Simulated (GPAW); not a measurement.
Runs of GPAW 26.7.0 on Pb. The structure is cubic, space group Im-3m (No. 229). Conventional cell: a = 3.959 Å, b = 3.959 Å, c = 3.959 Å, α = 90.00°, β = 90.00°, γ = 90.00°. Around Pb (site symmetry m-3m) lie 8 Pb at 3.43 Å. This isn't the form of Pb at room conditions, which is fcc.

```tsv
task	level	potentials or basis	cell	k mesh	cutoff (eV)	smearing	optimizer	fmax	max steps	convergence	response ecut	mesh quality	gap on the mesh (eV)	pressure (GPa)	relaxed volume (Å³/atom)
relaxation of cell and atoms	PBEsol+D3(BJ)+ATM	PAW data sets generated in the run's folder for this functional, pw	relaxed	9 × 9 × 9	600	fermi-dirac 0.05 eV	BFGS	0.02 eV/Å	60	density=1e-05 forces=0.0001	-	not flagged	none	0.0	(a)
G0W0 quasiparticle levels	RPBE	the program's PAW data sets (release 1.2.1) made for this functional, pw	as given	5 × 5 × 5	500	fermi-dirac 0.05 eV	-	-	-	-	150 eV	coarse	none	-	-
single point	PBEsol	PAW data sets generated in the run's folder for this functional, pw	as given	9 × 9 × 9	600	gaussian 0.02 eV	-	-	-	-	-	not flagged	none	-2.3	-
relaxation of cell and atoms	PBEsol+D4	PAW data sets generated in the run's folder for this functional, pw	relaxed	9 × 9 × 9	600	fermi-dirac 0.05 eV	BFGS	0.02 eV/Å	60	density=1e-05 forces=0.0001	-	not flagged	none	0.0	28.65
band structure	LDA	the program's PAW data sets (release 1.2.1) made for this functional, pw	as given	9 × 9 × 9	600	fermi-dirac 0.05 eV	-	-	-	-	-	not flagged	-	(b)	-
relaxation of cell and atoms	PBEsol+D3(BJ)	PAW data sets generated in the run's folder for this functional, pw	relaxed	9 × 9 × 9	600	fermi-dirac 0.05 eV	BFGS	0.02 eV/Å	60	density=1e-05 forces=0.0001	-	not flagged	none	-0.1	27.99
single point	r2SCAN	GPAW PAW data sets (gpaw-data 1.2.1), pw	as given	9 × 9 × 9	600	fermi-dirac 0.05 eV	-	-	-	-	-	not flagged	none	-0.6	-
```

Alike in all rows: no spin polarisation.

Fill in the values left out.

(a) 28.12; (b) -3.7.

Caveats: some runs use coarse meshes; the real-space grid changes only in steps as the cell moves (some runs); pairwise dispersion overbinds metals, which lowers pressure and volume (some runs); G0W0 is unreliable with partly filled bands (some runs); on this mesh the treatment of q = 0 moves the result by about a tenth of an eV (some runs); the long-wavelength limit can be off by a per cent or two (some runs); the PAW data sets were made with another functional, which shifts forces and pressure a little (some runs).

A k mesh can miss the band edges, and the runs leave out spin-orbit coupling on Pb.

A gap of «none» marks a metal or a gap under the smearing width.

Not every run made on this cell is shown here.

Run times: 7 timed runs behind this took 8.2 s to 2.5 min of wall time each (median 19 s), on one thread of various Arm Neoverse and Intel Xeon processors. Among them: PBEsol single point, 8.2 s; PBEsol+D4 cell relaxation, 18 s; PBEsol+D3(BJ) cell relaxation, 19 s; LDA band structure, 22 s; r2SCAN single point, 25 s. Each time covers all that its run computed. The hosts were shared with other jobs.
